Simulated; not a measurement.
Property card for TiO

Computed with an electronic-structure code, DFT PBE, scalar-relativistic, plane waves, PAW.

Cutoff 420 eV; k points 16×16×16 on the computed 2-atom cell (Γ-centred); Gaussian smearing, width 0.10 eV; no spin polarisation.

The structure is relaxed at this level of theory with its symmetry kept.

```yaml
crystal:
  lattice:
    - [0.00000, 2.14069, 2.14069]
    - [2.14069, 0.00000, 2.14069]
    - [2.14069, 2.14069, 0.00000]
  atoms:
    - { symbol: Ti, position: [0.00000, 0.00000, 0.00000] }
    - { symbol: O, position: [0.50000, 0.50000, 0.50000] }
```

| Quantity | Value |
| --- | --- |
| Space group | Fm-3m (No. 225) |
| Volume per atom | 9.81 Å³ |
| Formation energy from the elements' standard states (uncorrected) | -2.274 eV/atom |
| Kohn–Sham band gap | none (metal) |
| Density of states at the Fermi level | 1.25 states/eV per cell |
| Löwdin character within 0.5 eV of the Fermi level | Ti 3d 89 %, O 2p 8 % |
| Bulk modulus | 222 GPa |
| Its pressure derivative | 4.4 |
| Bader charges (e) | Ti (1 in the cell) 1.52, O (1 in the cell) -1.52 |

Spin polarisation was left out, and a magnetic state may lie lower.

A ferromagnetic start lost its moments in a first run, so spin was left out; other magnetic orders weren't tried.

Cost: 9 runs of about 0.5 core-minutes in all, on Intel Xeon 6975P-C (Granite Rapids) (shared hosts).